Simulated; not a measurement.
The system is Eu2O3.

```
Eu O
1.0
     3.78830    0.00000    0.00000
    -1.89415    3.28076    0.00000
     0.00000    0.00000    5.82084
Eu O
2 3
Direct
  0.33333 0.66667 0.24244
  0.66667 0.33333 0.75756
  0.33333 0.66667 0.65110
  0.66667 0.33333 0.34890
  0.00000 0.00000 0.00000
```

Measurements of this composition are mostly on another form, of space group No. 206.

Alike in all runs: program unnamed; functional PBEsol; potentials or basis built-in PAW; cutoff 420 eV (not typed: the program's choice for these potentials); k mesh 7 × 7 × 4; occupations fermi-dirac, width 0.05 eV.

Starts and where they ended:

| start | free energy over the lowest (meV/atom) | net moment (μB) | site or absolute moments (μB) | gap |
| --- | --- | --- | --- | --- |
| collinear spin, ferromagnetic start of up to 5.25 μB; fixed moment 10.5 | 82.9 | 10.50 | Eu +5.28; O -0.13, -0.18 | - |
| collinear spin, program default start; fixed moment 0 | 2018.9 | 0.00 | - | - |
| collinear spin, ferromagnetic start of up to 3.5 μB; fixed moment 7 | 909.5 | 7.00 | Eu +3.57; O -0.11, -0.14 | - |
| collinear spin, ferromagnetic start of up to 1.75 μB; fixed moment 3.5 | 1255.2 | 3.50 | Eu +1.75; O -0.03 | - |
| collinear spin, ferromagnetic start of up to 14 μB; fixed moment 28 | 11892.0 | 28.00 | Eu +7.32; O +2.45, +2.91 | - |
| collinear spin, ferromagnetic start of up to 7 μB; fixed moment 14 | 0.0 | 14.00 | Eu +6.23; O +0.27, +0.34 | - |
| collinear spin, ferromagnetic start of up to 8.75 μB; fixed moment 17.5 | 1746.5 | 17.50 | Eu +6.62; O +0.85, +0.98 | - |
| collinear spin, ferromagnetic start of up to 10.5 μB; fixed moment 21 | 4433.5 | 21.00 | Eu +6.84; O +1.38, +1.66 | - |

All polarised runs hold their moment fixed, so the table maps the energy against it. A still lower state may exist.

Caveats: spin-orbit coupling is left out, which moves the levels of the heavy elements; the total moment is fixed, so each spin has its own Fermi level; without U or exact exchange the f levels are misplaced, which can close gaps and shift moments and volumes; forces of over 1 eV/Å show positions far from the minimum, so gaps and moduli don't describe the material at rest (some runs).

Timing: 8 timed runs behind this (PBEsol single point; inputs of 5 atoms) needed 12 to 27 s of wall time each (median 18 s), on 2 threads of Arm Neoverse N1. Launch command: `dft run input.yaml --threads 2 --pin off --max-ram 5632MiB --backend cpu --events-out ev --progress --plain --runs-dir out`. The hosts were shared, and the program was a development build.
